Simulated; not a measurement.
# NbRu3 (P1): convergence with xc grid

Aim: find how far xc grid must go before the results for NbRu3 settle, at r2SCAN. This setting moves, with any that are tied to it; all else stays.

All numbers are computed with an electronic-structure code; they aren't measurements. Logs are shortened: lines on timing, memory, paths and dates and some standing lists are left out, and cuts for length are marked.

**1. The cell of the first run**

The typed cell holds 4 atoms: a = 3.885 Å, b = 3.885 Å, c = 3.885 Å, α = 90.00°, β = 90.00°, γ = 90.00°.

The cell comes from a database or a generator and needn't be the stable form of this composition.

The cell isn't the ideal one: atoms moved at random, drawn with an rms of 0.05 Å.

**2. With xc grid 1**

input.yaml reads:

```yaml
crystal:
  lattice:
    - [3.88511099, 0.0, 0.0]
    - [0.0, 3.88511099, 0.0]
    - [0.0, 0.0, 3.88511099]
  atoms:
    - { symbol: Ru, position: [0.497998, -0.000765, 0.498319] }
    - { symbol: Ru, position: [0.505264, 0.507505, -0.010557] }
    - { symbol: Ru, position: [-0.005908, 0.497487, 0.489513] }
    - { symbol: Nb, position: [0.001305, -0.022478, -0.003036] }
hamiltonian:
  xc: r2scan
  pseudopotentials: { kind: nc, accuracy: standard }
kpoints:
  mp_grid: { grid: [5, 5, 5] }
scf:
  occupations: { method: methfessel_paxton, width: 0.05 }
output:
  forces: true
  stress: true
  eigenvalues: true
basis:
  xc_grid: 1
```

Potentials or basis: PseudoDojo standard (PBE files).

Command:

```sh
$ dft run input.yaml --threads 2 --pin off --max-ram 5632MiB --backend cpu --events-out ev --progress --plain --runs-dir out
```

Output:

```text
Warning: hamiltonian.xc reads the kinetic-energy density τ on the library's norm-conserving files, and those of Ru, Nb were made for PBE. This build holds files of Ru, Nb that were made for r²SCAN, which a deck under this functional can read where it names no table (hamiltonian.pseudopotentials.accuracy or source), types no xc_functional and has no exact exchange, max_exx_coeff or level of output.embedding that keeps them out. To compare such runs, type hamiltonian.pseudopotentials: {kind: paw, frozen_core: stored} on both or, where PAW refuses one, {kind: nc, accuracy: standard}
Warning: RAYON_NUM_THREADS=2 ignored (pool sized by the plan → 2); use --threads N
Engine: dft, aarch64-unknown-linux-gnu
Pseudopotentials: kind: nc
Pseudopotential: Ru, nc, valence charge 16, recommended cutoff 1142.878222 eV (normal), Ru.nc.paw (PseudoDojo's, or run here from an input of PseudoDojo's; its table is named by hamiltonian.pseudopotentials.accuracy)
Pseudopotential: Nb, nc, valence charge 13, recommended cutoff 1115.666836 eV (normal), Nb.nc.paw (PseudoDojo's, or run here from an input of PseudoDojo's; its table is named by hamiltonian.pseudopotentials.accuracy)
Functional definition: r2SCAN
  parameter k0 = 0.174
  parameter k1 = 0.065
  parameter a1 = 4.9479
  exchange = r2scan_x(k0 = k0, k1 = k1, a1 = a1)
  correlation = r2scan_c
Crystal: 4 atoms, lattice volume = 58.642 Å³
Basis set: ecut = 1142.878222 eV, 5137 PW (Γ)
Bands: 37, of which v1, the nominal top of the filled ones, is band 31 counted from 1 (30 counted from 0)
Symmetry: 1 space group operations
Space group: P1 (ITA 1), of the structure as read, at distance tolerance 3.9e-5 Å
k-points: 63 of 125 (time reversal used)
Non-local potential: Ru, projectors of the file, l = 0: 2, l = 1: 2, l = 2: 2
Non-local potential: Nb, projectors of the file, l = 0: 2, l = 1: 2, l = 2: 2
Initial density: superposition of atomic densities (chi_scale 0.1, normalization cell, long waves kept (reshape's long-wave potential 0.00 eV rms))
Initial wavefunctions: pseudopotential atomic-orbital guess
Functional: x = r2scan, c = r2scan; τ floored in thin density (d = 2e-4 eV/Å³)
SCF iter   1: F=—  HF=-10053.536770 eV  |F-HF|=—  |Δ(HF+E_count)|=         —  Δρ=1.48e-1  dr2=1.70e1  dr2_τ=7.41e0  ethr=3.10e-3  ⟨swp⟩=7.1  Hψ=9266  notcnv=0
preconditioner: auto → Resta (q_TF=auto, 2.746 Å⁻¹)  ε∞=29.6  [insulator: Δε(μ)=0.125 eV  Ē_g=4.884 eV  σ=0.050 eV  W_gap=0.64  n_scr=18 (ndim 8)  ℏωp=26.1 eV  f_vac=0.000  D(μ)=1.53/eV (n_scr^D=6)  ε∞_Penn≈29.6]
SCF iter   2: F=—  HF=-10051.338457 eV  |F-HF|=—  |Δ(HF+E_count)|=    2.20e0  S|Δr|=    0.00e0  Δρ=5.99e-2  dr2=2.72e0  dr2_τ=8.44e0  ethr=3.10e-3  ⟨swp⟩=3.1  Hψ=5085  notcnv=0  defer=91
preconditioner: auto → Kerker (q_TF=auto, 2.746 Å⁻¹)  [metal: Δε(μ)=0.018 eV  Ē_g=4.979 eV  σ=0.050 eV  W_gap=0.28  n_scr=18 (ndim 8)  ℏωp=26.1 eV  f_vac=0.000  D(μ)=8.77/eV (n_scr^D=146)]
SCF iter   3: F=—  HF=-10051.142992 eV  |F-HF|=—  |Δ(HF+E_count)|=   1.95e-1  S|Δr|=    0.00e0  Δρ=3.47e-2  dr2=5.08e-1  dr2_τ=1.07e-1  ethr=3.10e-3  ⟨swp⟩=2.7  Hψ=3405  notcnv=0  defer=91
SCF iter   4: F=—  HF=-10051.133189 eV  |F-HF|=—  |Δ(HF+E_count)|=   9.80e-3  S|Δr|=    0.00e0  Δρ=5.40e-3  dr2=9.10e-3  dr2_τ=1.42e-2  ethr=8.33e-4  ⟨swp⟩=2.9  Hψ=4302  notcnv=0  defer=86
SCF iter   5: F=—  HF=-10051.138239 eV  |F-HF|=—  |Δ(HF+E_count)|=   5.05e-3  S|Δr|=    0.00e0  Δρ=4.26e-3  dr2=1.66e-2  dr2_τ=1.59e-2  ethr=1.49e-5  ⟨swp⟩=2.1  Hψ=4022  notcnv=0  defer=86
SCF iter   6: F=—  HF=-10051.138106 eV  |F-HF|=—  |Δ(HF+E_count)|=   1.33e-4  S|Δr|=    0.00e0  Δρ=2.50e-3  dr2=5.34e-3  dr2_τ=6.73e-3  ethr=1.49e-5  ⟨swp⟩=2.0  Hψ=3036  notcnv=0  defer=86
SCF iter   7: F=—  HF=-10051.137755 eV  |F-HF|=—  |Δ(HF+E_count)|=   3.50e-4  S|Δr|=    0.00e0  Δρ=8.34e-4  dr2=5.30e-4  dr2_τ=2.73e-5  ethr=8.76e-6  ⟨swp⟩=1.0  Hψ=2250  notcnv=0  defer=86
SCF iter   8: F=—  HF=-10051.137754 eV  |F-HF|=—  |Δ(HF+E_count)|=   1.33e-6  S|Δr|=    0.00e0  Δρ=2.50e-4  dr2=5.56e-5  dr2_τ=2.95e-5  ethr=8.69e-7  ⟨swp⟩=2.6  Hψ=3245  notcnv=0  defer=86
SCF iter   9: F=—  HF=-10051.137583 eV  |F-HF|=—  |Δ(HF+E_count)|=   1.71e-4  S|Δr|=    0.00e0  Δρ=1.14e-4  dr2=1.10e-5  dr2_τ=1.13e-5  ethr=9.12e-8  ⟨swp⟩=2.2  Hψ=2939  notcnv=0  defer=86
SCF iter  10: F=—  HF=-10051.137583 eV  |F-HF|=—  |Δ(HF+E_count)|=   2.83e-7  S|Δr|=    0.00e0  Δρ=2.38e-5  dr2=3.33e-7  dr2_τ=1.25e-7  ethr=1.80e-8  ⟨swp⟩=1.2  Hψ=2299  notcnv=0  defer=86
SCF iter  11: F=-10051.137583 eV  HF=-10051.137583 eV  |F-HF|=6.38e-10  |Δ(HF+E_count)|=   9.78e-8  S|Δr|=    0.00e0  Δρ=5.31e-6  dr2=1.28e-8  dr2_τ=4.50e-9  ethr=1.64e-10  ⟨swp⟩=13.0  Hψ=11503  notcnv=0
SCF 1 converged in 11 iterations: F = -10051.137583 eV  dr2 = 1.28e-8
SCF converged after 11 iterations
Stability not checked: this state was not tested for a lower state beside it, because cold or Methfessel-Paxton smearing, or corrected tetrahedra, fill the levels in a way that the test cannot read (fill_not_monotonic; see scf.lower_state_search)
Free energy (F): -10051.137583 eV
Harris-Foulkes:  -10051.137583 eV  (|F-HF|=6.38e-10)
Internal energy: -10051.138712 eV  (E = F + TS)
E sigma→0 (E₀):  -10051.137865 eV
Entropy (-TS):   0.001129 eV (0.282 meV/atom)
Fermi energy:    21.585834 eV
--- Per-component energies (eV) ---
  E_band       = -311.248037
  E_kinetic    = 3166.104264
  E_local      = -5746.798412  (includes V_loc(G=0)·N_el)
  E_nonlocal   = 861.759152
  E_hartree    = 1452.366995
  E_xc         = -1856.628834
  E_vxc        = -1598.078116  (∫ρ·V_xc dr)
  E_vtau       = 101.030365  (kinetic-family band-sum trace: ∫τ·v_τ [+ j·A + Jᵃ·Aᵃ] dr)
  E_ewald      = -7927.941877
  E_smearing   = 0.001129  (= −TS)
  E_closure    = -0.000000  (closes the sum)
  Σ components = -10051.137583   (vs F -10051.137583, Δ=0.00e0)
--- Forces (eV/Å), atoms counted from 1 ---
  atom   1  Ru     0.04880811     0.18534121    -0.11331075
  atom   2  Ru    -0.19975079    -0.55011420     0.01698380
  atom   3  Ru     0.08175563    -0.26007478     0.14451644
  atom   4  Nb     0.06882716     0.62474922    -0.04812520
  max |Σ_I F_I| component: 3.60e-4 eV/Å
--- Stress (GPa, compression-positive) ---
       -3.555728       0.098217       0.037554
        0.098217      -3.658407      -0.477052
        0.037554      -0.477052      -3.340706
  P = ⅓ Tr σ = -3.5183 GPa (-35.183 kbar)
--- Band table (eV; the first three rows and the last of 63) ---
  k-point 0: bands = ["-53.4150", "-53.2744", "-53.2691", "-35.1156", "-22.7487", "-22.7460", "-22.7441", "-22.3824", "-22.3737", "-22.3727", "-22.1490", "-22.1453", "-22.1405", "-10.4333", "-10.4320", "-10.4284", "13.9940", "15.7044", "15.7109", "15.9153", "16.3086", "16.3251", "16.3281", "19.7263", "19.7269", "19.7583", "22.0614", "22.0832", "23.3988", "23.9442", "23.9592", "23.9621", "24.9967", "25.2758", "25.6204", "25.6621", "25.9807"]
  k-point 1: bands = ["-53.4027", "-53.2863", "-53.2693", "-35.1165", "-22.7168", "-22.7114", "-22.6890", "-22.3991", "-22.3913", "-22.3683", "-22.2020", "-22.1670", "-22.1642", "-10.4612", "-10.4406", "-10.4390", "14.5625", "16.0557", "16.1347", "16.2783", "16.5543", "16.7440", "16.7475", "19.3090", "20.0089", "20.0340", "21.5745", "22.1203", "22.1954", "22.2088", "22.8963", "23.6607", "23.9605", "24.4727", "24.5623", "24.9577", "25.1468"]
  k-point 2: bands = ["-53.3736", "-53.3152", "-53.2692", "-35.1179", "-22.6466", "-22.6399", "-22.5471", "-22.4406", "-22.4313", "-22.3732", "-22.3459", "-22.2000", "-22.1953", "-10.5117", "-10.4532", "-10.4517", "15.9393", "16.6294", "17.0615", "17.0824", "17.2449", "17.9176", "17.9228", "18.3617", "19.7124", "19.7310", "20.6741", "20.9052", "20.9164", "21.2569", "21.5497", "22.4529", "23.0960", "23.1070", "23.8695", "23.9674", "24.4046"]
  k-point 62: bands = ["-53.3585", "-53.3122", "-53.2865", "-35.1170", "-22.7416", "-22.5915", "-22.5822", "-22.4906", "-22.4645", "-22.3292", "-22.2689", "-22.1919", "-22.1796", "-10.4984", "-10.4723", "-10.4551", "16.3677", "16.9542", "17.3148", "17.4531", "18.0058", "18.1624", "18.2545", "18.9536", "19.4683", "19.5208", "19.9567", "20.2775", "20.4636", "21.0287", "21.2168", "21.7750", "23.2169", "23.4372", "23.9530", "24.7023", "24.8090"]
```

Wall time 48 s (2 threads of Arm Neoverse V1, shared host); peak memory 0.59 GiB.

Results:

```
Free energy            : -10051.1376 eV
Pressure               : -3.5 GPa
Largest force          : 0.630 eV/Å
Band gap on the k mesh : none (metal or under the smearing width)
```

**3. With xc grid 2**

input.yaml: that of step 2 with these lines changed.

```diff
@@ -22,2 +22,2 @@
 basis:
-  xc_grid: 1
+  xc_grid: 2
```

Potentials or basis: PseudoDojo standard (PBE files).

Command:

```sh
$ dft run input.yaml --threads 2 --pin off --max-ram 5632MiB --backend cpu --events-out ev --progress --plain --runs-dir out
```

Wall time 48 s (2 threads of Arm Neoverse V1, shared host); peak memory 0.61 GiB.

Results:

```yaml
Free_energy: -10051.1376 eV
Pressure: -3.5 GPa
Largest_force: 0.630 eV/Å
Band_gap_on_the_k_mesh: none (metal or under the smearing width)
```

**4. With xc grid 3**

input.yaml: that of step 3 with these lines changed.

```diff
@@ -22,2 +22,2 @@
 basis:
-  xc_grid: 2
+  xc_grid: 3
```

Command:

```sh
$ dft run input.yaml --threads 2 --pin off --max-ram 5632MiB --backend cpu --events-out ev --progress --plain --runs-dir out
```

Wall time 50 s (2 threads of Arm Neoverse V1, shared host); peak memory 0.67 GiB.

It converged, with:

* Free energy: -10051.1376 eV
* Pressure: -3.5 GPa
* Largest force: 0.630 eV/Å
* Band gap on the k mesh: none (metal or under the smearing width)

**5. With xc grid 4**

input.yaml: that of step 4 with these lines changed.

```diff
@@ -22,2 +22,2 @@
 basis:
-  xc_grid: 3
+  xc_grid: 4
```

Command:

```sh
$ dft run input.yaml --threads 2 --pin off --max-ram 5632MiB --backend cpu --events-out ev --progress --plain --runs-dir out
```

Run time: 52 s. Hardware: 2 threads of Arm Neoverse V1, shared host; peak memory 0.78 GiB.

It converged, with:

| Quantity | Value |
| --- | --- |
| Free energy | -10051.1376 eV |
| Pressure | -3.5 GPa |
| Largest force | 0.630 eV/Å |
| Band gap on the k mesh | none (metal or under the smearing width) |

**6. With xc grid 5**

input.yaml: that of step 5 with these lines changed.

```diff
@@ -22,2 +22,2 @@
 basis:
-  xc_grid: 4
+  xc_grid: 5
```

Potentials or basis: PseudoDojo standard (PBE files).

Command:

```sh
$ dft run input.yaml --threads 2 --pin off --max-ram 5632MiB --backend cpu --events-out ev --progress --plain --runs-dir out
```

Wall time 58 s (2 threads of Arm Neoverse V1, shared host); peak memory 0.98 GiB.

The run converged. Its results:

```yaml
Free_energy: -10051.1376 eV
Pressure: -3.5 GPa
Largest_force: 0.630 eV/Å
Band_gap_on_the_k_mesh: none (metal or under the smearing width)
```

**7. Result**

| xc grid | energy less the tightest run, at zero smearing (meV/atom) | SCF cycles | CPU time (s) | peak memory (GiB) |
| --- | --- | --- | --- | --- |
| 1 | 0.00 | 11 | 95 | 0.59 |
| 2 | 0.00 | 11 | 95 | 0.61 |
| 3 | 0.00 | 11 | 99 | 0.67 |
| 4 | 0.00 | 11 | 100 | 0.78 |
| 5 | 0.00 | 11 | 110 | 0.98 |

Against the tightest run, the energy stays within 1 meV/atom from 1 on. The tightest run that finished is the yardstick and may itself not be fully converged.

Caveats: the meta-GGA runs on potentials made for a GGA; the potentials were made for another functional, which shifts forces and pressure.
